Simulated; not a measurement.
# TiRu: stiffness from strained cells, part 4 of 4

Aim: the elastic tensor from the stress of slightly strained cells, and the moduli that follow. Runs: cell and atoms relaxed (PAW); reference run (PAW); cell relaxed at 20 GPa (PAW); at 20 GPa (PAW).

DFT LDA. The steps go on from the part before.

## Step 5: At 20 GPa, PAW

File input.yaml:

```yaml
crystal:
  lattice:
    - [2.95214307965, 0.0, 0.0]
    - [0.0, 2.95214307965, 0.0]
    - [0.0, 0.0, 2.95214307965]
  atoms:
    - { symbol: Ti, position: [0.5, 0.5, 0.5] }
    - { symbol: Ru, position: [0.0, 0.0, 0.0] }
kpoints:
  mp_grid: { grid: [14, 14, 14] }
scf:
  occupations: { method: fermi_dirac, width: 0.08 }
hamiltonian:
  xc: lda
  pseudopotentials: { kind: paw }
elastic:
  mode: relaxed_ion
  stencil: four_point
  amplitude: 0.003
```

Command:

```console
$ dft run input.yaml --threads 1 --pin off --max-ram 2560MiB --backend cpu --events-out ev --progress --plain --runs-dir out
```

What it wrote:

```text
Engine: dft
Pseudopotentials: kind: paw
Pseudopotential: Ti, paw, valence charge 12, recommended cutoff 420 eV (normal), Ti.paw
Pseudopotential: Ru, paw, valence charge 16, recommended cutoff 420 eV (normal), Ru.paw
Functional definition: SPW92
  exchange = slater_x
  correlation = pw_c
Crystal: 2 atoms, lattice volume = 25.728 Å³
Basis set: ecut = 420 eV, 485 PW (Γ)
Bands: 18, of which v1, the nominal top of the filled ones, is band 14 counted from 1 (13 counted from 0)
Symmetry: 48 space group operations
Space group: Pm-3m (ITA 221), of the structure as read, at distance tolerance 3.0e-5 Å
k-points: 120 of 2744
Non-local potential: Ti, projectors of the file, l = 0: 3, l = 1: 2, l = 2: 3, l = 3: 1
Non-local potential: Ru, projectors of the file, l = 0: 3, l = 1: 2, l = 2: 2, l = 3: 1
PAW form: soft (Blöchl's): semilocal exchange-correlation on the pseudo side does not see the compensation charge
PAW frozen core: Ti, regenerated for the run's functional, and the local potential with it (the file was generated under x = pbe(κ = 0.804, μ = 0.2195149727645171), c = pbe(β = 0.06672455060314922))
PAW frozen core: Ru, regenerated for the run's functional, and the local potential with it (the file was generated under x = pbe(κ = 0.804, μ = 0.2195149727645171), c = pbe(β = 0.06672455060314922))
PAW one-centre angular grid: Ti, 590 points (default); XC on 64 Gauss nodes
PAW one-centre angular grid: Ru, 590 points (default); XC on 64 Gauss nodes
Initial density: superposition of atomic densities (neutral atoms: chi_scale 0, normalization atom), corrected by the library's trained network
Initial wavefunctions: pseudopotential atomic-orbital guess
Functional: x = slater, c = lda
SCF iter   1: F=—  HF=-8210.034958 eV  |F-HF|=—  |Δ(HF+E_count)|=         —  Δρ=1.12e-2  dr2=4.35e-2  ethr=1.77e-3  ⟨swp⟩=4.9  Hψ=8951  notcnv=0
preconditioner: auto → none  [metal: Δε(μ)=0.034 eV  Ē_g=5.004 eV  σ=0.080 eV  W_gap=0.11  n_scr=6 (ndim 8)  ℏωp=25.4 eV  f_vac=0.000  D(μ)=0.61/eV (n_scr^D=0)  sad-step TF]
SCF iter   2: F=—  HF=-8210.031422 eV  |F-HF|=—  |Δ(HF+E_count)|=   3.54e-3  Δρ=7.34e-3  dr2=2.24e-2  ethr=1.55e-4  ⟨swp⟩=2.0  Hψ=3619  notcnv=0
SCF iter   3: F=—  HF=-8210.028868 eV  |F-HF|=—  |Δ(HF+E_count)|=   2.55e-3  Δρ=1.39e-3  dr2=7.51e-4  ethr=8.00e-5  ⟨swp⟩=1.6  Hψ=2245  notcnv=0
SCF iter   4: F=—  HF=-8210.028776 eV  |F-HF|=—  |Δ(HF+E_count)|=   9.17e-5  Δρ=2.61e-4  dr2=1.08e-5  ethr=2.68e-6  ⟨swp⟩=2.0  Hψ=3524  notcnv=0
SCF iter   5: F=—  HF=-8210.028772 eV  |F-HF|=—  |Δ(HF+E_count)|=   3.76e-6  Δρ=3.37e-5  dr2=3.74e-7  ethr=3.87e-8  ⟨swp⟩=2.2  Hψ=3211  notcnv=0
SCF iter   6: F=—  HF=-8210.028774 eV  |F-HF|=—  |Δ(HF+E_count)|=   1.71e-6  Δρ=3.97e-6  dr2=4.22e-9  ethr=1.34e-9  ⟨swp⟩=2.1  Hψ=3153  notcnv=0
SCF iter   7: F=—  HF=-8210.028774 eV  |F-HF|=—  |Δ(HF+E_count)|=  4.75e-10  Δρ=3.04e-7  dr2=1.99e-11  ethr=1.51e-11  ⟨swp⟩=2.1  Hψ=2607  notcnv=0
SCF iter   8: F=-8210.028774 eV  HF=-8210.028774 eV  |F-HF|=0.00e0  |Δ(HF+E_count)|=    0.00e0  Δρ=2.88e-8  dr2=3.15e-14  ethr=1.00e-12  ⟨swp⟩=3.4  Hψ=9506  notcnv=0
the search or the solves at the SCF's close seem to have found levels that the self-consistency loop had missed (the run counts 1). By its estimate they hold under 1e-12 electrons; where the run keeps them, the occupations were computed again with them
SCF 1 converged in 8 iterations: F = -8210.028774 eV  dr2 = 3.15e-14
Crystal: 2 atoms, lattice volume = 25.574 Å³
Symmetry: 16 space group operations
k-points: 288 of 2744
Initial density: handed on by an earlier stage of this run
Initial wavefunctions: those handed on with the density
iter 1 solved again at ethr=5.86e-6 eV; its pass at ethr=3.10e-3 eV (dr2=1.64e-3 eV) is discarded
SCF iter   1: F=—  HF=-8210.008015 eV  |F-HF|=—  |Δ(HF+E_count)|=         —  Δρ=1.99e-3  dr2=1.52e-3  ethr=5.86e-6  ⟨swp⟩=2.0  Hψ=28916  notcnv=0
preconditioner: auto → none  [metal: Δε(μ)=0.004 eV  Ē_g=5.040 eV  σ=0.080 eV  W_gap=0.01  n_scr=6 (ndim 8)  ℏωp=25.4 eV  f_vac=0.000  D(μ)=0.62/eV (n_scr^D=0)]
SCF iter   2: F=—  HF=-8210.007879 eV  |F-HF|=—  |Δ(HF+E_count)|=   1.36e-4  Δρ=7.25e-4  dr2=1.80e-4  ethr=5.44e-6  ⟨swp⟩=1.5  Hψ=5327  notcnv=0
SCF iter   3: F=—  HF=-8210.007856 eV  |F-HF|=—  |Δ(HF+E_count)|=   2.32e-5  Δρ=2.15e-4  dr2=1.58e-5  ethr=6.43e-7  ⟨swp⟩=2.1  Hψ=5921  notcnv=0
SCF iter   4: F=—  HF=-8210.007851 eV  |F-HF|=—  |Δ(HF+E_count)|=   5.40e-6  Δρ=3.20e-5  dr2=1.58e-7  ethr=5.65e-8  ⟨swp⟩=2.2  Hψ=7570  notcnv=0
SCF iter   5: F=—  HF=-8210.007852 eV  |F-HF|=—  |Δ(HF+E_count)|=   1.45e-6  Δρ=8.81e-6  dr2=1.77e-8  ethr=5.65e-10  ⟨swp⟩=2.0  Hψ=8681  notcnv=0
SCF iter   6: F=—  HF=-8210.007852 eV  |F-HF|=—  |Δ(HF+E_count)|=   3.44e-9  Δρ=1.46e-6  dr2=3.67e-10  ethr=6.31e-11  ⟨swp⟩=2.5  Hψ=7692  notcnv=0
SCF iter   7: F=—  HF=-8210.007852 eV  |F-HF|=—  |Δ(HF+E_count)|=  8.37e-11  Δρ=1.93e-7  dr2=6.44e-12  ethr=1.31e-12  ⟨swp⟩=2.3  Hψ=8587  notcnv=0
SCF iter   8: F=—  HF=-8210.007852 eV  |F-HF|=—  |Δ(HF+E_count)|=    0.00e0  Δρ=3.70e-8  dr2=3.67e-13  ethr=2.30e-14 (applied; sched 1.00e-12)  ⟨swp⟩=2.6  Hψ=8825  notcnv=0
SCF iter   9: F=-8210.007852 eV  HF=-8210.007852 eV  |F-HF|=0.00e0  |Δ(HF+E_count)|=    0.00e0  Δρ=9.79e-9  dr2=2.52e-14  ethr=1.00e-12  ⟨swp⟩=4.0  Hψ=15773  notcnv=0
SCF 2 converged in 9 iterations: F = -8210.007852 eV  dr2 = 2.52e-14
Crystal: 2 atoms, lattice volume = 25.883 Å³
iter 1 solved again at ethr=3.10e-9 eV; its pass at ethr=3.10e-3 eV (dr2=8.67e-7 eV) is discarded
SCF iter   1: F=—  HF=-8210.046356 eV  |F-HF|=—  |Δ(HF+E_count)|=         —  Δρ=1.31e-4  dr2=8.78e-7  ethr=3.10e-9  ⟨swp⟩=2.2  Hψ=27769  notcnv=0
preconditioner: auto → none  [metal: Δε(μ)=0.014 eV  Ē_g=4.980 eV  σ=0.080 eV  W_gap=0.04  n_scr=6 (ndim 8)  ℏωp=25.3 eV  f_vac=0.000  D(μ)=0.60/eV (n_scr^D=0)]
SCF iter   2: F=—  HF=-8210.046357 eV  |F-HF|=—  |Δ(HF+E_count)|=   9.68e-7  Δρ=6.41e-5  dr2=1.65e-7  ethr=3.10e-9  ⟨swp⟩=2.2  Hψ=6589  notcnv=0
SCF iter   3: F=—  HF=-8210.046357 eV  |F-HF|=—  |Δ(HF+E_count)|=   3.37e-7  Δρ=1.28e-5  dr2=5.41e-9  ethr=5.90e-10  ⟨swp⟩=1.8  Hψ=5633  notcnv=0
SCF iter   4: F=—  HF=-8210.046357 eV  |F-HF|=—  |Δ(HF+E_count)|=   1.14e-8  Δρ=3.22e-6  dr2=1.16e-10  ethr=1.93e-11  ⟨swp⟩=2.2  Hψ=9188  notcnv=0
SCF iter   5: F=—  HF=-8210.046357 eV  |F-HF|=—  |Δ(HF+E_count)|=  9.64e-10  Δρ=4.03e-7  dr2=4.65e-12  ethr=4.16e-13 (applied; sched 1.00e-12)  ⟨swp⟩=2.2  Hψ=7356  notcnv=0
SCF iter   6: F=-8210.046357 eV  HF=-8210.046357 eV  |F-HF|=0.00e0  |Δ(HF+E_count)|=  1.27e-11  Δρ=2.51e-8  dr2=8.08e-14  ethr=1.00e-12  ⟨swp⟩=3.0  Hψ=19646  notcnv=0
SCF 3 converged in 6 iterations: F = -8210.046357 eV  dr2 = 8.08e-14
Crystal: 2 atoms, lattice volume = 25.806 Å³
SCF iter   1: F=—  HF=-8210.037978 eV  |F-HF|=—  |Δ(HF+E_count)|=         —  Δρ=1.05e-5  dr2=6.22e-10  ethr=1.00e-12  ⟨swp⟩=9.5  Hψ=38416  notcnv=0
preconditioner: auto → none  [metal: Δε(μ)=0.026 eV  Ē_g=4.997 eV  σ=0.080 eV  W_gap=0.08  n_scr=6 (ndim 8)  ℏωp=25.3 eV  f_vac=0.000  D(μ)=0.60/eV (n_scr^D=0)]
SCF iter   2: F=—  HF=-8210.037978 eV  |F-HF|=—  |Δ(HF+E_count)|=   8.05e-9  Δρ=5.23e-6  dr2=1.51e-10  ethr=1.00e-12  ⟨swp⟩=1.0  Hψ=7488  notcnv=0
SCF iter   3: F=—  HF=-8210.037978 eV  |F-HF|=—  |Δ(HF+E_count)|=   2.68e-9  Δρ=1.28e-7  dr2=2.16e-12  ethr=5.39e-13 (applied; sched 1.00e-12)  ⟨swp⟩=1.0  Hψ=5184  notcnv=0
SCF iter   4: F=-8210.037978 eV  HF=-8210.037978 eV  |F-HF|=0.00e0  |Δ(HF+E_count)|=  1.82e-12  Δρ=1.04e-8  dr2=1.95e-14  ethr=1.00e-12  ⟨swp⟩=3.0  Hψ=22044  notcnv=0
SCF 4 converged in 4 iterations: F = -8210.037978 eV  dr2 = 1.95e-14
Crystal: 2 atoms, lattice volume = 25.651 Å³
SCF iter   1: F=—  HF=-8210.018738 eV  |F-HF|=—  |Δ(HF+E_count)|=         —  Δρ=2.25e-5  dr2=2.70e-9  ethr=1.00e-12  ⟨swp⟩=9.8  Hψ=39286  notcnv=0
preconditioner: auto → none  [metal: Δε(μ)=0.015 eV  Ē_g=5.030 eV  σ=0.080 eV  W_gap=0.05  n_scr=6 (ndim 8)  ℏωp=25.4 eV  f_vac=0.000  D(μ)=0.61/eV (n_scr^D=0)]
SCF iter   2: F=—  HF=-8210.018738 eV  |F-HF|=—  |Δ(HF+E_count)|=   3.46e-8  Δρ=1.12e-5  dr2=6.67e-10  ethr=1.00e-12  ⟨swp⟩=1.0  Hψ=7488  notcnv=0
SCF iter   3: F=—  HF=-8210.018738 eV  |F-HF|=—  |Δ(HF+E_count)|=   1.15e-8  Δρ=9.18e-8  dr2=1.51e-12  ethr=1.00e-12  ⟨swp⟩=1.0  Hψ=5184  notcnv=0
SCF iter   4: F=-8210.018738 eV  HF=-8210.018738 eV  |F-HF|=0.00e0  |Δ(HF+E_count)|=    0.00e0  Δρ=8.16e-9  dr2=1.53e-14  ethr=1.00e-12  ⟨swp⟩=4.0  Hψ=18482  notcnv=0
SCF 5 converged in 4 iterations: F = -8210.018738 eV  dr2 = 1.53e-14
Symmetry: 8 space group operations
k-points: 456 of 2744
iter 1 solved again at ethr=1.88e-7 eV; its pass at ethr=3.10e-3 eV (dr2=5.25e-5 eV) is discarded
SCF iter   1: F=—  HF=-8210.028429 eV  |F-HF|=—  |Δ(HF+E_count)|=         —  Δρ=6.02e-4  dr2=3.63e-5  ethr=1.88e-7  ⟨swp⟩=2.5  Hψ=45919  notcnv=0
preconditioner: auto → none  [metal: Δε(μ)=0.020 eV  Ē_g=5.014 eV  σ=0.080 eV  W_gap=0.06  n_scr=6 (ndim 8)  ℏωp=25.4 eV  f_vac=0.000  D(μ)=0.61/eV (n_scr^D=0)]
SCF iter   2: F=—  HF=-8210.028419 eV  |F-HF|=—  |Δ(HF+E_count)|=   9.93e-6  Δρ=2.50e-4  dr2=5.38e-6  ethr=1.30e-7  ⟨swp⟩=1.2  Hψ=8950  notcnv=0
SCF iter   3: F=—  HF=-8210.028416 eV  |F-HF|=—  |Δ(HF+E_count)|=   2.40e-6  Δρ=2.64e-5  dr2=4.12e-8  ethr=1.92e-8  ⟨swp⟩=1.4  Hψ=9755  notcnv=0
SCF iter   4: F=—  HF=-8210.028417 eV  |F-HF|=—  |Δ(HF+E_count)|=   4.52e-7  Δρ=3.35e-6  dr2=2.05e-9  ethr=1.47e-10  ⟨swp⟩=2.1  Hψ=14078  notcnv=0
SCF iter   5: F=—  HF=-8210.028417 eV  |F-HF|=—  |Δ(HF+E_count)|=  4.35e-10  Δρ=9.87e-7  dr2=1.06e-10  ethr=7.30e-12  ⟨swp⟩=2.0  Hψ=13572  notcnv=0
SCF iter   6: F=—  HF=-8210.028417 eV  |F-HF|=—  |Δ(HF+E_count)|=  1.09e-11  Δρ=2.34e-7  dr2=5.36e-12  ethr=3.80e-13 (applied; sched 1.00e-12)  ⟨swp⟩=2.1  Hψ=11517  notcnv=0
SCF iter   7: F=-8210.028417 eV  HF=-8210.028417 eV  |F-HF|=0.00e0  |Δ(HF+E_count)|=  1.82e-12  Δρ=2.43e-8  dr2=9.32e-14  ethr=1.00e-12  ⟨swp⟩=3.0  Hψ=34336  notcnv=0
SCF 6 converged in 7 iterations: F = -8210.028417 eV  dr2 = 9.32e-14
iter 1 solved again at ethr=3.05e-10 eV; its pass at ethr=3.10e-3 eV (dr2=8.55e-8 eV) is discarded
SCF iter   1: F=—  HF=-8210.028416 eV  |F-HF|=—  |Δ(HF+E_count)|=         —  Δρ=6.69e-5  dr2=8.24e-8  ethr=3.05e-10  ⟨swp⟩=2.2  Hψ=44784  notcnv=0
SCF iter   2: F=—  HF=-8210.028417 eV  |F-HF|=—  |Δ(HF+E_count)|=   2.49e-7  Δρ=3.27e-5  dr2=1.09e-8  ethr=2.94e-10  ⟨swp⟩=2.0  Hψ=10849  notcnv=0
SCF iter   3: F=—  HF=-8210.028417 eV  |F-HF|=—  |Δ(HF+E_count)|=   8.03e-8  Δρ=9.44e-6  dr2=1.16e-9  ethr=3.91e-11  ⟨swp⟩=2.0  Hψ=13395  notcnv=0
SCF iter   4: F=—  HF=-8210.028417 eV  |F-HF|=—  |Δ(HF+E_count)|=   7.10e-9  Δρ=8.22e-7  dr2=9.10e-12  ethr=4.14e-12  ⟨swp⟩=2.1  Hψ=11245  notcnv=0
SCF iter   5: F=—  HF=-8210.028417 eV  |F-HF|=—  |Δ(HF+E_count)|=  5.28e-11  Δρ=1.31e-7  dr2=2.93e-13  ethr=3.25e-14 (applied; sched 1.00e-12)  ⟨swp⟩=2.2  Hψ=13516  notcnv=0
SCF iter   6: F=-8210.028417 eV  HF=-8210.028417 eV  |F-HF|=0.00e0  |Δ(HF+E_count)|=  1.82e-12  Δρ=1.37e-8  dr2=6.61e-15  ethr=1.00e-12  ⟨swp⟩=4.0  Hψ=25178  notcnv=0
SCF 7 converged in 6 iterations: F = -8210.028417 eV  dr2 = 6.61e-15
SCF iter   1: F=—  HF=-8210.028685 eV  |F-HF|=—  |Δ(HF+E_count)|=         —  Δρ=2.50e-5  dr2=3.31e-9  ethr=1.00e-12  ⟨swp⟩=9.9  Hψ=61566  notcnv=0
preconditioner: auto → none  [metal: Δε(μ)=0.016 eV  Ē_g=5.014 eV  σ=0.080 eV  W_gap=0.05  n_scr=6 (ndim 8)  ℏωp=25.4 eV  f_vac=0.000  D(μ)=0.61/eV (n_scr^D=0)]
SCF iter   2: F=—  HF=-8210.028685 eV  |F-HF|=—  |Δ(HF+E_count)|=   4.15e-8  Δρ=1.25e-5  dr2=8.27e-10  ethr=1.00e-12  ⟨swp⟩=1.0  Hψ=11856  notcnv=0
SCF iter   3: F=-8210.028685 eV  HF=-8210.028685 eV  |F-HF|=3.64e-12  |Δ(HF+E_count)|=   1.38e-8  Δρ=1.02e-8  dr2=2.39e-14  ethr=1.00e-12  ⟨swp⟩=3.1  Hψ=31210  notcnv=0
SCF 8 converged in 3 iterations: F = -8210.028685 eV  dr2 = 2.39e-14
SCF iter   1: F=—  HF=-8210.028685 eV  |F-HF|=—  |Δ(HF+E_count)|=         —  Δρ=2.50e-5  dr2=3.31e-9  ethr=1.00e-12  ⟨swp⟩=9.9  Hψ=61555  notcnv=0
SCF iter   2: F=—  HF=-8210.028685 eV  |F-HF|=—  |Δ(HF+E_count)|=   4.15e-8  Δρ=1.25e-5  dr2=8.27e-10  ethr=1.00e-12  ⟨swp⟩=1.0  Hψ=11857  notcnv=0
SCF iter   3: F=-8210.028685 eV  HF=-8210.028685 eV  |F-HF|=1.82e-12  |Δ(HF+E_count)|=   1.38e-8  Δρ=6.21e-9  dr2=5.86e-15  ethr=1.00e-12  ⟨swp⟩=3.0  Hψ=31101  notcnv=0
SCF 9 converged in 3 iterations: F = -8210.028685 eV  dr2 = 5.86e-15
SCF converged after 8 iterations
Free energy (F): -8210.028774 eV
Harris-Foulkes:  -8210.028774 eV  (|F-HF|=0.00e0)
Internal energy: -8210.016311 eV  (E = F + TS)
E sigma→0 (E₀):  -8210.022543 eV
Entropy (-TS):   -0.012463 eV (-6.232 meV/atom)
Fermi energy:    21.740932 eV
--- Per-component energies (eV) ---
  E_band       = -142.337081
  E_kinetic    = 797.787801
  E_local      = -1900.003709  (includes V_loc(G=0)·N_el)
  E_nonlocal   = 359.986897
  E_hartree    = 681.890765
  E_xc         = -290.487902
  E_vxc        = -366.166887  (∫ρ·V_xc dr)
  E_paw        = -4341.168281  (= ΣΔE_a)
  E_vpaw       = -397.722592  (= ΣTr[D̂ρ^β])
  E_aug_tail   = -0.000121  (compensation charges beyond the density's cutoff)
  E_ewald      = -3518.919398
  E_core_change = 0.897635  (= ΣΔE_core)
  E_smearing   = -0.012463  (= −TS)
  E_closure    = -0.000000  (closes the sum)
  Σ components = -8210.028774   (vs F -8210.028774, Δ=0.00e0)
--- Forces (eV/Å), atoms counted from 1 ---
  atom   1  Ti     0.00000000    -0.00000000    -0.00000000
  atom   2  Ru    -0.00000000     0.00000000     0.00000000
  max |Σ_I F_I| component: 2.08e-29 eV/Å
--- Stress (GPa, compression-positive) ---
       19.962127       0.000000       0.000000
        0.000000      19.962127       0.000000
        0.000000       0.000000      19.962127
  P = ⅓ Tr σ = 19.9621 GPa (199.621 kbar)
--- Band table (eV; the first three rows and the last of 120) ---
  k-point 0: bands = ["-50.9522", "-34.6050", "-20.9632", "-20.9632", "-20.9632", "-11.0221", "-11.0221", "-11.0221", "14.1492", "15.9139", "15.9139", "20.0005", "20.0005", "20.0005", "23.4192", "23.4192", "25.5115", "25.5115"]
  k-point 1: bands = ["-50.9512", "-34.6039", "-20.9732", "-20.9614", "-20.9614", "-11.0422", "-11.0228", "-11.0228", "14.2693", "15.9711", "16.0121", "19.9819", "19.9819", "20.0412", "23.2980", "23.4627", "25.2788", "25.2788"]
  k-point 2: bands = ["-50.9483", "-34.6006", "-21.0012", "-20.9566", "-20.9566", "-11.0982", "-11.0247", "-11.0247", "14.6167", "16.1400", "16.2954", "19.9333", "19.9333", "20.1603", "22.9531", "23.5858", "24.7120", "24.7120"]
  k-point 119: bands = ["-50.8932", "-34.4962", "-21.1379", "-21.1379", "-21.1379", "-11.3497", "-11.3497", "-11.3497", "17.9143", "17.9143", "17.9143", "20.0943", "20.0943", "20.0943", "22.4457", "22.4457", "25.0485", "25.0485"]
--- Elastic constants: 2 strain directions × 4 members + reference (group order 48) ---
  dense FFT box of the reference and of every strained cell: 20×20×20
  strains applied: 11, 23; error gains: componentwise 1.00 (the most a stress slope's error grows in a printed constant), spectral 1.73 (1 for all six strains in a standard setting)
  C = ∂σ_k/∂η_j (tension-positive GPa; Voigt order 11 22 33 23 13 12):
       577.493    204.290    204.290     -0.000     -0.000     -0.000
       204.290    577.493    204.290     -0.000     -0.000     -0.000
       204.290    204.290    577.493     -0.000     -0.000     -0.000
        -0.000     -0.000     -0.000    113.895      0.000      0.000
         0.000      0.000     -0.000      0.000    113.895      0.000
        -0.000      0.000      0.000      0.000      0.000    113.895
  reference stress σ⁰ (GPa):    -19.962    -19.962    -19.962     -0.000     -0.000     -0.000
  C* (energy form; C + prestress term) asymmetry max|C*_kj − C*_jk| = 2.842e-14 GPa — a small one proves nothing (zero by symmetry where the batch's group is 432, −43m or m−3m); a large one is finite-difference/SCF noise where every solve meets its electron count
  moduli (Voigt/Reuss/Hill, GPa): K = 328.69/328.69/328.69   G = 142.98/134.92/138.95   E = 365.37   ν = 0.315
  mechanically stable: yes (min eigenvalue of sym C = 113.90 GPa)
  strain η (Voigt 11):  stress-route row diagonal C_11 = 577.49 GPa, energy-path curvature d²(F+E_count+ΔE)/dδ²/Ω₀ = 577.53 GPa
    cells at ±δ against ±2δ: C11 577.55 and 577.74 GPa, apart by 0.03 % of the column's largest entry
         δ    σ_11 (GPa)             F (eV)   n_scf  n_hpsi   n_pw
    -6.000e-3     -23.4899       -8210.0078521       9  101382    516   relax 0 steps, max|allowed force component| 1.03e-29 eV/Å
    -3.000e-3     -21.7101       -8210.0187379       4   74538    516   relax 0 steps, max|allowed force component| 6.31e-30 eV/Å
     3.000e-3     -18.2448       -8210.0379778       4   77224    520   relax 0 steps, max|allowed force component| 1.01e-29 eV/Å
     6.000e-3     -16.5571       -8210.0463571       6   80279    520   relax 0 steps, max|allowed force component| 5.92e-31 eV/Å
  strain η (Voigt 23):  stress-route row diagonal C_44 = 113.90 GPa, energy-path curvature d²(F+E_count+ΔE)/dδ²/Ω₀ = 123.94 GPa
    cells at ±δ against ±2δ: C44 113.91 and 113.97 GPa, apart by 0.05 % of the column's largest entry
         δ    σ_23 (GPa)             F (eV)   n_scf  n_hpsi   n_pw
    -6.000e-3      -0.6838       -8210.0284168       7  144585    516   relax 0 steps, max|allowed force component| 1.26e-29 eV/Å
    -3.000e-3      -0.3417       -8210.0286847       3  110949    516   relax 0 steps, max|allowed force component| 1.26e-29 eV/Å
     3.000e-3       0.3417       -8210.0286847       3  111076    516   relax 0 steps, max|allowed force component| 1.26e-29 eV/Å
     6.000e-3       0.6838       -8210.0284168       6  125405    516   relax 0 steps, max|allowed force component| 2.37e-29 eV/Å
```

Wall time 63 s (1 thread of Arm Neoverse V2, shared host); peak memory 0.47 GiB.

C in GPa (Voigt order xx, yy, zz, yz, xz, xy):

```
577.5 204.3 204.3   0.0   0.0   0.0
204.3 577.5 204.3   0.0   0.0   0.0
204.3 204.3 577.5   0.0   0.0   0.0
  0.0   0.0   0.0 113.9   0.0   0.0
  0.0   0.0   0.0   0.0 113.9   0.0
  0.0   0.0   0.0   0.0   0.0 113.9
```

## Step 6: All runs together

| run | C11 | C12 | C44 | K | G | E | Poisson ratio |
| --- | --- | --- | --- | --- | --- | --- | --- |
| ions relaxed, PAW | 471.1 | 137.6 | 93.2 | 248.8 | 117.9 | 305.4 | 0.295 |
| at 20 GPa, PAW | 577.5 | 204.3 | 113.9 | 328.7 | 139.0 | 365.4 | 0.315 |

Constants and moduli in GPa; K, G and E are Hill averages.

## Step 7: What came out

This closing draws on all 4 parts.

| quantity | value |
| --- | --- |
| C11 (PAW) | 471 GPa |
| C12 (PAW) | 138 GPa |
| C44 (PAW) | 93 GPa |
| bulk, shear and Young's modulus | 249, 118, 305 GPa |
| Debye temperature from sound speeds | 499 K |
| universal anisotropy index | 0.42 |

In words: All eigenvalues are positive, so the crystal is mechanically stable; by PAW K = 249 and G = 118 GPa, K/G = 2.11, on the ductile side of Pugh's rough line at 1.75, which was drawn for metals. Young's modulus runs from 249 to 409 GPa with direction. At 20 GPa K rises to 329 GPa. Cautions: frozen-core PAW files fitted under PBE, their cores solved anew for the functional of the run; responses of metals move with mesh and smearing.
